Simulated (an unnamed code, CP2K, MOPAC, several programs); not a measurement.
Energy against volume for Sr₂SnO₄ (started from an entry of an open crystallographic database), at fixed shape and fractional coordinates, computed by several methods (PBE and r2SCAN, where shown, with plane waves in the unnamed code); the cell shown is that of r2SCAN. With free coordinates or axes held, a curve is too stiff, and on another method's shape its minimum isn't the method's own volume. Space group I4/mmm (No. 139), tetragonal; conventional cell a = 4.057 Å, c = 12.623 Å, 14.84 Å³ an atom. Sr has 9 O at 2.40–2.88 Å; Sn has 6 O at 2.03–2.06 Å; O has 1 Sn at 2.06 Å and 5 Sr at 2.40–2.88 Å; O has 2 Sn at 2.03 Å and 4 Sr at 2.74 Å. No spin polarisation and no zero-point or thermal motion. Energies count from each curve's lowest point; fits are third-order Birch-Murnaghan.

```cif
data_structure
_symmetry_space_group_name_H-M 'P 1'
_symmetry_Int_Tables_number 1
_cell_length_a 6.9326
_cell_length_b 6.9326
_cell_length_c 6.9326
_cell_angle_alpha 145.974
_cell_angle_beta 145.974
_cell_angle_gamma 48.886
_cell_volume 103.87
loop_
_atom_site_label
_atom_site_type_symbol
_atom_site_fract_x
_atom_site_fract_y
_atom_site_fract_z
_atom_site_occupancy
Sr1 Sr 0.35368 0.35368 0.00000 1
Sr2 Sr 0.64632 0.64632 0.00000 1
Sn1 Sn 0.00000 0.00000 0.00000 1
O1 O 0.16332 0.16332 0.00000 1
O2 O 0.83668 0.83668 0.00000 1
O3 O 0.00000 0.50000 0.50000 1
O4 O 0.50000 0.00000 0.50000 1
```

PM7 (MOPAC), on the shape of the cell shown, as a cluster of 56 atoms at the zone centre:
```
V (Å³/atom)  E (meV/atom)
     13.058       1038.46
     13.948        600.23
     14.838        308.17
     15.729        117.82
     16.619          0.00
```
The lowest point is an end point, so the minimum isn't bracketed.

PBE/DZVP (CP2K), on the shape of the cell shown:
```csv
V (Å³/atom),E (meV/atom)
13.058,187.92
13.948,68.99
14.838,11.87
15.729,0.00
16.619,21.37
```
V₀ = 15.56 Å³ an atom and B₀ = 110 GPa.

Question: r2SCAN, on the shape of its own relaxed cell, gives
```tsv
V (Å³/atom)	E (meV/atom)
13.948	25.23
14.393	5.96
14.838	0.00
15.284	5.30
15.729	20.12
```
What equilibrium volume and bulk modulus follow?

Answer: V₀ = 14.84 Å³ an atom and B₀ = 135 GPa.

PBE/SZV (CP2K), on the shape of the cell shown:
```tsv
V (Å³/atom)	E (meV/atom)
13.058	524.31
13.948	296.05
14.838	144.92
15.729	51.04
16.619	0.00
```
The lowest point is an end point, so the minimum isn't bracketed.

light PBE (260 eV, its own mesh), on the shape of the cell shown:
```
V (Å³/atom)  E (meV/atom)
     13.651         73.61
     14.245         33.05
     14.838          0.00
     15.432          5.87
     16.026         21.13
     16.619         47.23
```
The points scatter about a smooth fit, as a low cutoff and a light mesh can make them, so no fit is quoted.

Wall time of the runs, where recorded: PBE single point in the unnamed code (6 runs, 7 atoms), 1.1 to 1.5 s each on 2 threads; r2SCAN single point in the unnamed code (5 runs, 7 atoms), 15 to 17 s each on 2 threads. They ran on Arm Neoverse V1. The hosts were shared with other jobs. The unnamed code was a development build.
